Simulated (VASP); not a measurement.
# MgSe (Fm-3m) in VASP: notebook, part 2 of 2

VASP 6.6.1. The steps go on from the part before.

## (4) Band structure, PBE0

The input, POSCAR:

```
MgSe
1.0
    0.0000000000      2.7255000000      2.7255000000
    2.7255000000      0.0000000000      2.7255000000
    2.7255000000      2.7255000000      0.0000000000
Se Mg
1 1
Direct
    0.5000000000      0.5000000000      0.5000000000
    0.0000000000      0.0000000000      0.0000000000
```

The input, INCAR.step1:

```
ALGO     = Normal         # electronic algorithm
EDIFF    = 1E-5           # SCF threshold, eV
ENCUT    = 520            # plane-wave cutoff, eV
GGA      = PE             # functional
ISIF     = 2              # what is computed and relaxed
ISMEAR   = 0              # smearing method
KPAR     = 4            
LASPH    = True           # aspherical terms in the spheres
LCHARG   = False          # write CHGCAR
LREAL    = False          # projectors in reciprocal space
LWAVE    = True           # write WAVECAR
NBANDS   = 11             # bands
NELM     = 80             # most SCF steps
PREC     = Accurate       # precision mode
SIGMA    = 0.02           # smearing width, eV
```

The input, INCAR.step2:

```
AEXX     = 0.25           # exact-exchange fraction
ALGO     = Normal         # electronic algorithm
EDIFF    = 1E-6           # SCF threshold, eV
ENCUT    = 520            # plane-wave cutoff, eV
GGA      = PE             # functional
HFRCUT   = -1           
ISIF     = 2              # what is computed and relaxed
ISMEAR   = 0              # smearing method
ISTART   = 1            
KPAR     = 4            
LASPH    = True           # aspherical terms in the spheres
LCHARG   = False          # write CHGCAR
LHFCALC  = True           # exact exchange
LREAL    = False          # projectors in reciprocal space
LWAVE    = False          # write WAVECAR
NBANDS   = 11             # bands
NELM     = 80             # most SCF steps
PREC     = Accurate       # precision mode
PRECFOCK = Fast         
SIGMA    = 0.02           # smearing width, eV
```

The input, KPOINTS:

```
k-points
0
Gamma
  6 6 6
```

The input, KPOINTS_OPT:

```
path GXWKGLUWLK,UX
12
line-mode
reciprocal
 0.0000000000  0.0000000000  0.0000000000  G
 0.5000000000  0.0000000000  0.5000000000  X

 0.5000000000  0.0000000000  0.5000000000  X
 0.5000000000  0.2500000000  0.7500000000  W

 0.5000000000  0.2500000000  0.7500000000  W
 0.3750000000  0.3750000000  0.7500000000  K

 0.3750000000  0.3750000000  0.7500000000  K
 0.0000000000  0.0000000000  0.0000000000  G

 0.0000000000  0.0000000000  0.0000000000  G
 0.5000000000  0.5000000000  0.5000000000  L

 0.5000000000  0.5000000000  0.5000000000  L
 0.6250000000  0.2500000000  0.6250000000  U

 0.6250000000  0.2500000000  0.6250000000  U
 0.5000000000  0.2500000000  0.7500000000  W

 0.5000000000  0.2500000000  0.7500000000  W
 0.5000000000  0.5000000000  0.5000000000  L

 0.5000000000  0.5000000000  0.5000000000  L
 0.3750000000  0.3750000000  0.7500000000  K

 0.6250000000  0.2500000000  0.6250000000  U
 0.5000000000  0.0000000000  0.5000000000  X
```

Run with:

```console
$ cat potpaw_PBE.64/Se/POTCAR potpaw_PBE.64/Mg/POTCAR > POTCAR
$ cp INCAR.step1 INCAR
$ mpirun -np 4 vasp_std > vasp.out
$ cp INCAR.step2 INCAR
$ mpirun -np 4 vasp_std > vasp.out
```

Run time: 3.4 min. Hardware: 4 MPI ranks of Intel Xeon 6975P-C (Granite Rapids), shared host; peak memory 0.25 GiB.

The run converged. Its results:

| Property | Result |
| --- | --- |
| Free energy | -9.3020 eV |
| Pressure | 0.2 GPa |
| Band gap on the k mesh | 3.34 eV, indirect (least direct gap 4.25 eV) |
| Band gap along the path | 3.34 eV, indirect (least direct gap 4.25 eV) |

Levels at the corners of the path, in eV from the valence-band top:
```
point  band 1  band 2  band 3  band 4  band 5  band 6  band 7  band 8  band 9
    Γ  -14.24    0.00    0.00    0.00    4.25    9.16    9.16    9.16   11.90
    X  -12.61   -4.73   -1.97   -1.97    3.34    5.49   13.88   14.35   14.35
    X  -12.61   -4.73   -1.97   -1.97    3.34    5.49   13.88   14.35   14.35
    W  -12.57   -3.67   -3.67   -2.75    6.24    8.84    9.35    9.35   15.30
    W  -12.57   -3.67   -3.67   -2.75    6.24    8.84    9.35    9.35   15.30
    K  -12.62   -4.18   -3.65   -1.58    4.63    8.01   10.89   11.81   12.51
    K  -12.62   -4.18   -3.65   -1.58    4.63    8.01   10.89   11.81   12.51
    Γ  -14.24    0.00    0.00    0.00    4.25    9.16    9.16    9.16   11.90
    Γ  -14.24    0.00    0.00    0.00    4.25    9.16    9.16    9.16   11.90
    L  -12.98   -5.46   -0.64   -0.64    5.42    7.83    7.83   10.66   13.49
    L  -12.98   -5.46   -0.64   -0.64    5.42    7.83    7.83   10.66   13.49
    U  -12.62   -4.18   -3.65   -1.58    4.63    8.01   10.89   11.81   12.51
    U  -12.62   -4.18   -3.65   -1.58    4.63    8.01   10.89   11.81   12.51
    W  -12.57   -3.67   -3.67   -2.75    6.24    8.84    9.35    9.35   15.30
    W  -12.57   -3.67   -3.67   -2.75    6.24    8.84    9.35    9.35   15.30
    L  -12.98   -5.46   -0.64   -0.64    5.42    7.83    7.83   10.66   13.49
    L  -12.98   -5.46   -0.64   -0.64    5.42    7.83    7.83   10.66   13.49
    K  -12.62   -4.18   -3.65   -1.58    4.63    8.01   10.89   11.81   12.51
    U  -12.62   -4.18   -3.65   -1.58    4.63    8.01   10.89   11.81   12.51
    X  -12.61   -4.73   -1.97   -1.97    3.34    5.49   13.88   14.35   14.35
```

Caveat: the PAW data sets were made with another functional, which shifts forces and pressure a little.

## (5) Band structure, r2SCAN-EpsX

POSCAR is that of step 4.

INCAR.step1, as its differences from that of step 4:

```diff
@@ -1,3 +1,3 @@
 ALGO     = Normal         # electronic algorithm
-EDIFF    = 1E-5           # SCF threshold, eV
+EDIFF    = 1E-8           # SCF threshold, eV
 ENCUT    = 520            # plane-wave cutoff, eV
@@ -9,5 +9,5 @@
 LCHARG   = False          # write CHGCAR
+LEPSILON = True           # dielectric tensor by DFPT
 LREAL    = False          # projectors in reciprocal space
-LWAVE    = True           # write WAVECAR
-NBANDS   = 11             # bands
+LWAVE    = False          # write WAVECAR
 NELM     = 80             # most SCF steps
```

The input, KPOINTS.step1:

```
Automatic mesh
0
G
  8 8 8
  0 0 0
```

The input, INCAR.step2:

```
ALGO     = Normal         # electronic algorithm
EDIFF    = 1E-5           # SCF threshold, eV
ENCUT    = 520            # plane-wave cutoff, eV
GGA      = PE             # functional
ISIF     = 2              # what is computed and relaxed
ISMEAR   = 0              # smearing method
KPAR     = 4            
LASPH    = True           # aspherical terms in the spheres
LCHARG   = False          # write CHGCAR
LREAL    = False          # projectors in reciprocal space
LWAVE    = True           # write WAVECAR
NBANDS   = 11             # bands
NELM     = 80             # most SCF steps
PREC     = Accurate       # precision mode
SIGMA    = 0.02           # smearing width, eV
```

The input, KPOINTS.step2:

```
k-points
0
Gamma
  6 6 6
```

The input, INCAR.step3:

```
AEXX     = 0.1502         # exact-exchange fraction
ALGO     = Normal         # electronic algorithm
EDIFF    = 1E-6           # SCF threshold, eV
ENCUT    = 520            # plane-wave cutoff, eV
HFRCUT   = -1           
ISIF     = 2              # what is computed and relaxed
ISMEAR   = 0              # smearing method
ISTART   = 1            
KPAR     = 4            
LASPH    = True           # aspherical terms in the spheres
LCHARG   = False          # write CHGCAR
LHFCALC  = True           # exact exchange
LMIXTAU  = True         
LREAL    = False          # projectors in reciprocal space
LWAVE    = False          # write WAVECAR
METAGGA  = R2SCAN         # meta-GGA
NBANDS   = 11             # bands
NELM     = 80             # most SCF steps
PREC     = Accurate       # precision mode
PRECFOCK = Fast         
SIGMA    = 0.02           # smearing width, eV
```

The input, KPOINTS.step3:

```
k-points
0
Gamma
  6 6 6
```

KPOINTS_OPT is that of step 4.

Run with:

```console
$ cat potpaw_PBE.64/Se/POTCAR potpaw_PBE.64/Mg/POTCAR > POTCAR
$ cp INCAR.step1 INCAR
$ cp KPOINTS.step1 KPOINTS
$ mpirun -np 4 vasp_std > vasp.out
$ cp INCAR.step2 INCAR
$ cp KPOINTS.step2 KPOINTS
$ mpirun -np 4 vasp_std > vasp.out
$ cp INCAR.step3 INCAR
$ cp KPOINTS.step3 KPOINTS
$ mpirun -np 4 vasp_std > vasp.out
```

Wall time 4.2 min (4 MPI ranks of Intel Xeon 6975P-C (Granite Rapids), shared host); peak memory 0.25 GiB.

It converged, with:

```yaml
Free_energy: -20.4409 eV
Pressure: 0.0 GPa
Band_gap_on_the_k_mesh: 3.25 eV, indirect (least direct gap 4.28 eV)
Band_gap_along_the_path: 3.25 eV, indirect (least direct gap 4.28 eV)
```

Levels at the corners of the path, in eV from the valence-band top:
```
point  band 1  band 2  band 3  band 4  band 5  band 6  band 7  band 8  band 9
    Γ  -14.07    0.00    0.00    0.00    4.28    8.94    8.94    8.94   11.61
    X  -12.48   -4.58   -1.92   -1.92    3.25    5.33   13.88   14.34   14.34
    X  -12.48   -4.58   -1.92   -1.92    3.25    5.33   13.88   14.34   14.34
    W  -12.45   -3.55   -3.55   -2.64    6.06    8.68    9.18    9.18   15.31
    W  -12.45   -3.55   -3.55   -2.64    6.06    8.68    9.18    9.18   15.31
    K  -12.49   -4.05   -3.52   -1.54    4.50    7.82   10.69   11.69   12.46
    K  -12.49   -4.05   -3.52   -1.54    4.50    7.82   10.69   11.69   12.46
    Γ  -14.07    0.00    0.00    0.00    4.28    8.94    8.94    8.94   11.61
    Γ  -14.07    0.00    0.00    0.00    4.28    8.94    8.94    8.94   11.61
    L  -12.84   -5.27   -0.64   -0.64    5.32    7.62    7.62   10.66   13.51
    L  -12.84   -5.27   -0.64   -0.64    5.32    7.62    7.62   10.66   13.51
    U  -12.49   -4.05   -3.52   -1.54    4.50    7.82   10.69   11.69   12.46
    U  -12.49   -4.05   -3.52   -1.54    4.50    7.82   10.69   11.69   12.46
    W  -12.45   -3.55   -3.55   -2.64    6.06    8.68    9.18    9.18   15.31
    W  -12.45   -3.55   -3.55   -2.64    6.06    8.68    9.18    9.18   15.31
    L  -12.84   -5.27   -0.64   -0.64    5.32    7.62    7.62   10.66   13.51
    L  -12.84   -5.27   -0.64   -0.64    5.32    7.62    7.62   10.66   13.51
    K  -12.49   -4.05   -3.52   -1.54    4.50    7.82   10.69   11.69   12.46
    U  -12.49   -4.05   -3.52   -1.54    4.50    7.82   10.69   11.69   12.46
    X  -12.48   -4.58   -1.92   -1.92    3.25    5.33   13.88   14.34   14.34
```

Caveat: the PAW data sets were made with another functional, which shifts forces and pressure a little.

## (6) For comparison

An earlier run on the cell as given: functional PBE; potentials or basis VASP PAW PBE potentials, release 64 (Se, Mg); cutoff 520 eV; k mesh 8 × 8 × 8; occupations fermi-dirac, width 0.05 eV; no spin polarisation.

- Pressure: 1.9 GPa
- Band gap on the k mesh: 1.80 eV, indirect (least direct gap 2.60 eV)

## (7) Summary

| task | level | k mesh | smearing | ladder | grid for exact exchange (PRECFOCK) | screening parameter | exchange at q = 0 | share of exact exchange | gap on the mesh (eV) | pressure (GPa) |
| --- | --- | --- | --- | --- | --- | --- | --- | --- | --- | --- |
| band structure | HSE06 | 6 × 6 × 6 | gaussian 0.02 eV | gaps | Fast | 0.2 1/A | - | - | 2.67 | 0.2 |
| band structure | HSE03 | 6 × 6 × 6 | gaussian 0.02 eV | gaps | Fast | - | - | - | 2.46 | 0.4 |
| band structure | PBE0 | 6 × 6 × 6 | gaussian 0.02 eV | gaps | Fast | - | truncated | - | 3.34 | 0.2 |
| band structure | r2SCAN-EpsX | 6 × 6 × 6 | gaussian 0.02 eV | gaps | Fast | - | truncated | 0.1502 | 3.25 | 0.0 |
| single point | PBE | 8 × 8 × 8 | fermi-dirac 0.05 eV | - | - | - | - | - | 1.80 | 1.9 |

Alike in all rows: potentials or basis VASP PAW PBE potentials, release 64 (Se, Mg); no spin polarisation; cell as given; cutoff (eV) 520.

On the cell as given the gap runs from 1.80 eV (PBE) to 3.34 eV (PBE0); the meshes differ, which moves gaps too. The pressure there spans 0.0 GPa (r2SCAN-EpsX) to 1.9 GPa (PBE); a positive pressure means that this level wants a larger cell, a negative one a smaller.

Caveats: the PAW data sets were made with another functional, which shifts forces and pressure a little (some runs).

Total energies depend on the potentials used, so only differences within one code and one set of settings carry meaning.
